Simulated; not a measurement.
The cell is the one relaxed in the Materials Project (mp-7988), not relaxed further here; entries there can be hypothetical.

An input for Cs₂O and the output that it gave: DFT, PBE, all-electron LAPW, scalar-relativistic.

```yaml
crystal:
  lattice:
    - [2.0989644468, 1.2118376884, 6.6979980783]
    - [-2.0989644468, 1.2118376884, 6.6979980783]
    - [0.0, -2.4236753768, 6.6979980783]
  atoms:
    - { symbol: Cs, position: [0.25788143, 0.25788143, 0.25788143] }
    - { symbol: Cs, position: [0.74211857, 0.74211857, 0.74211857] }
    - { symbol: O, position: [0.0, 0.0, 0.0] }
kpoints:
  mp_grid: { grid: [8, 8, 8] }
  band_path:
    path:
      - [0.0, 0.0, 0.0]
      - [0.5, 0.5, 0.5]
      - [0.811510677, 0.188489323, 0.5]
      - [0.5, -0.188489323, 0.188489323]
      - [0.5, 0.0, 0.0]
      - [0.0, 0.0, 0.0]
      - [0.3442446615, -0.3442446615, 0.0]
      - [0.6557553385, 0.0, 0.3442446615]
      - [0.5, 0.0, 0.5]
    npoints: 8
scf:
  occupations: { method: fermi_dirac, width: 0.01 }
hamiltonian:
  xc: pbe
  pseudopotentials: { kind: all_electron, lapw: { basis_error: 0.0005 } }
output:
  forces: true
  stress: true
  eigenvalues: true
  populations: true
  dos: { projected: true, de: 0.2, e_range: [-14, 8] }
```

Output:

```
Cs: projections on atomic orbitals take those of the free atom 1s2 2s2 2p6 3s2 3p6 3d10 4s2 4p6 4d10 5s2 5p6 6s1, of charge +0.00 (hamiltonian.pseudopotentials.projection_atoms)
O: projections on atomic orbitals take those of the free atom 1s2 2s2 2p4, of charge +0.00 (hamiltonian.pseudopotentials.projection_atoms)
LAPW: plane waves up to 7.170 Å⁻¹, error target 5.0e-4 eV per atom; small_component_spin mean_spin; O in spheres of 1.342 Å, 6 of its electrons in bands, Dirac shells []; Cs in spheres of 1.517 Å, 27 of its electrons in bands, Dirac shells []
Engine: dft
Pseudopotentials: kind: all_electron
Pseudopotential: Cs, LAPW, valence charge 27, Koelling and Harmon's equation, gaussian nucleus
Pseudopotential: O, LAPW, valence charge 6, Koelling and Harmon's equation, gaussian nucleus
Functional definition: PBE
  parameter kappa = 0.804
  parameter beta = 0.06672455060314922
  exchange = pbe_x(kappa = kappa, mu = beta*pi^2/3)
  correlation = pbe_c(beta = beta)
Crystal: 3 atoms, lattice volume = 102.222 Å³
Basis set: ecut = 195.85297618161152 eV, 651 PW (Γ), FFT grids on a1−a3, a2−a3, a3, exchange–correlation at level 2
Bands: 36, of which v1, the nominal top of the filled ones, is band 30 counted from 1 (29 counted from 0)
Symmetry: 12 space group operations
Space group: R-3m (ITA 166), of the structure as read, at distance tolerance 4.7e-5 Å
k-points: 65 of 512
Non-local potential: Cs, projectors of the file, none
Non-local potential: O, projectors of the file, none
Initial density: superposition of atomic densities (chi_scale 0.1, normalization cell, long waves kept (reshape's long-wave potential 0.15 eV rms))
Initial wavefunctions: plane waves of lowest kinetic energy (no species holds an atomic orbital)
Functional: x = pbe(κ = 0.804, μ = 0.2195149727645171), c = pbe(β = 0.06672455060314922)
iter 1 solved again at ethr=1.51e-2 eV; its pass at ethr=1.00e-1 eV (dr2=9.04e0 eV) is discarded
SCF iter   1: F=—  HF=-425825.906924 eV  |F-HF|=—  |Δ(HF+E_count)|=         —  Δρ=4.98e-2  dr2=9.03e0  ethr=1.51e-2  ⟨swp⟩=2.0  Hψ=15524  notcnv=0
preconditioner: auto → Resta (q_TF=auto, 2.496 Å⁻¹)  ε∞=2.4  [insulator: Δε(μ)=6.337 eV  Ē_g=15.025 eV  σ=0.010 eV  W_gap=1.00  n_scr=28 (ndim 8)  ℏωp=18.0 eV  f_vac=0.118  D(μ)=0.00/eV (n_scr^D=0)  ε∞_Penn≈2.4]
SCF iter   2: F=—  HF=-425822.577837 eV  |F-HF|=—  |Δ(HF+E_count)|=    3.33e0  Δρ=2.94e-2  dr2=2.30e0  ethr=1.51e-2  ⟨swp⟩=3.1  Hψ=8102  notcnv=0
preconditioner: auto → LDOS  [insulator: Δε(μ)=0.191 eV  Ē_g=10.356 eV  σ=0.010 eV  W_gap=0.53  n_scr=28 (ndim 8)  ℏωp=16.4 eV  f_vac=0.196  D(μ)=1.60/eV (n_scr^D=2)  ε∞_Penn≈3.5  β→1.0]
SCF iter   3: F=—  HF=-425820.264871 eV  |F-HF|=—  |Δ(HF+E_count)|=    2.31e0  Δρ=1.86e-2  dr2=1.25e0  ethr=3.84e-3  ⟨swp⟩=3.0  Hψ=8392  notcnv=0
SCF iter   4: F=—  HF=-425820.630946 eV  |F-HF|=—  |Δ(HF+E_count)|=         —  Δρ=2.45e-2  dr2=1.96e0  ethr=2.08e-3  ⟨swp⟩=3.2  Hψ=8171  notcnv=0
the basis was enlarged: its passes take 979.4 KiB over the memory plan, 1 of 1 planned eigensolver slots
SCF iter   5: F=—  HF=-425819.978921 eV  |F-HF|=—  |Δ(HF+E_count)|=   6.52e-1  Δρ=6.62e-3  dr2=1.27e-1  ethr=2.08e-3  ⟨swp⟩=2.2  Hψ=7015  notcnv=0
iter 6 solved again at ethr=4.56e-6 eV; its pass at ethr=2.12e-4 eV (dr2=2.73e-3 eV) is discarded
SCF iter   6: F=—  HF=-425819.927317 eV  |F-HF|=—  |Δ(HF+E_count)|=   5.16e-2  Δρ=1.10e-3  dr2=2.73e-3  ethr=4.56e-6  ⟨swp⟩=2.0  Hψ=13451  notcnv=0
SCF iter   7: F=—  HF=-425819.928470 eV  |F-HF|=—  |Δ(HF+E_count)|=   1.15e-3  Δρ=1.37e-3  dr2=7.29e-3  ethr=4.56e-6  ⟨swp⟩=3.0  Hψ=8163  notcnv=0
SCF iter   8: F=—  HF=-425819.926133 eV  |F-HF|=—  |Δ(HF+E_count)|=   2.34e-3  Δρ=1.62e-4  dr2=9.22e-5  ethr=4.56e-6  ⟨swp⟩=3.0  Hψ=8323  notcnv=0
SCF iter   9: F=—  HF=-425819.926106 eV  |F-HF|=—  |Δ(HF+E_count)|=   2.73e-5  Δρ=4.04e-5  dr2=6.17e-6  ethr=1.54e-7  ⟨swp⟩=2.0  Hψ=7671  notcnv=0
SCF iter  10: F=-425819.926118 eV  HF=-425819.926118 eV  |F-HF|=5.01e-9  |Δ(HF+E_count)|=   1.24e-5  Δρ=1.44e-6  dr2=5.16e-9  ethr=1.03e-8  ⟨swp⟩=3.0  Hψ=7843  notcnv=0
SCF 1 converged in 10 iterations: F = -425819.926118 eV  dr2 = 5.16e-9
NSCF: frozen V_eff on 65 k-points
SCF converged after 10 iterations
Free energy (F): -425819.926118 eV
Harris-Foulkes:  -425819.926118 eV  (|F-HF|=5.01e-9)
Internal energy: -425819.926118 eV  (E = F + TS)
E sigma→0 (E₀):  -425819.926118 eV
Fermi energy:    8.979926 eV
--- Per-component energies (eV) ---
  E_band       = -3804.291988
  E_kinetic    = 452547.579783
  E_xc         = -10717.075920
  E_electrostatic = -867650.429981  (all electrons and nuclei)
  E_smearing   = -0.000000  (= −TS)
  E_closure    = 0.000000  (closes the sum)
  E_atoms      = -425810.329833  (free atoms, spherical and without spin; not in F)
  Σ components = -425819.926118   (vs F -425819.926118, Δ=0.00e0)
  Basis errors (estimates in eV, not in F): energy 2.5e-4 per atom: plane waves 2.4e-4 (1.3e-4 summed), levels above the bands 4.1e-232, relativity 9.8e-9, radial functions 1.6e-5, core shells 2.7e-9; eigenvalues (radial functions only) 1.6e-5; not estimated: angular momenta, meshes, grids; target (lapw.basis_error) 5.0e-4; muffin-tin radii O 1.342 Å, Cs 1.517 Å
--- Forces (eV/Å), atoms counted from 1 ---
  atom   1  Cs     0.00000000     0.00000000     0.01386139
  atom   2  Cs    -0.00000000    -0.00000000    -0.01386139
  atom   3  O     -0.00000000     0.00000000    -0.00000000
  max |Σ_I F_I| component: 1.11e-30 eV/Å
--- Stress (GPa, compression-positive) ---
        0.678823       0.000000      -0.000000
        0.000000       0.678823      -0.000000
       -0.000000      -0.000000       0.716491
  P = ⅓ Tr σ = 0.6914 GPa (6.914 kbar)
--- Band table (eV; the first three rows and the last of 65) ---
  k-point 0: bands = ["-206.2242", "-206.2242", "-146.7709", "-146.7709", "-146.7574", "-146.7574", "-146.7574", "-146.7574", "-60.2957", "-60.2957", "-60.2889", "-60.2889", "-60.2887", "-60.2887", "-60.2773", "-60.2773", "-60.2773", "-60.2773", "-13.1201", "-12.8325", "-6.1796", "-0.3529", "0.6107", "0.6107", "0.7868", "0.7868", "0.8048", "7.6177", "7.9405", "7.9405", "9.4777", "12.1101", "13.5087", "13.5087", "13.6959", "14.5700"]
  k-point 1: bands = ["-206.2242", "-206.2242", "-146.7709", "-146.7709", "-146.7574", "-146.7574", "-146.7574", "-146.7574", "-60.2957", "-60.2957", "-60.2889", "-60.2889", "-60.2887", "-60.2887", "-60.2773", "-60.2773", "-60.2773", "-60.2773", "-13.0893", "-12.8239", "-6.1975", "-0.3545", "0.4140", "0.5571", "0.6983", "0.7563", "0.7811", "7.7546", "7.8915", "7.9962", "9.9091", "12.1528", "13.0921", "13.6425", "13.6607", "14.2803"]
  k-point 2: bands = ["-206.2242", "-206.2242", "-146.7709", "-146.7709", "-146.7574", "-146.7574", "-146.7574", "-146.7574", "-60.2957", "-60.2957", "-60.2889", "-60.2888", "-60.2887", "-60.2887", "-60.2773", "-60.2773", "-60.2773", "-60.2773", "-13.0099", "-12.8065", "-6.2461", "-0.3265", "0.0521", "0.4344", "0.4378", "0.6749", "0.6790", "7.8433", "8.1155", "8.1574", "10.5479", "12.2839", "12.5867", "13.0799", "13.9825", "14.6093"]
  k-point 64: bands = ["-206.2242", "-206.2242", "-146.7709", "-146.7709", "-146.7574", "-146.7574", "-146.7574", "-146.7574", "-60.2957", "-60.2957", "-60.2888", "-60.2888", "-60.2887", "-60.2887", "-60.2773", "-60.2773", "-60.2773", "-60.2773", "-13.0610", "-12.8976", "-6.1676", "0.1435", "0.2094", "0.6681", "0.6681", "0.7256", "0.7256", "7.5573", "7.9538", "7.9538", "10.6668", "11.4905", "12.8613", "13.8276", "13.8276", "14.5756"]
--- Löwdin populations: 3 sites ---
  site symbol       q [e]
     0     Cs     54.1662
     1     Cs     54.1662
     2      O      9.2790
  spilling = 0.003293 (of n_electrons = 118.000000)
```

The run behind this (3 atoms in its input) took 34 s of wall time on one thread (processor not recorded). The program was a development build.
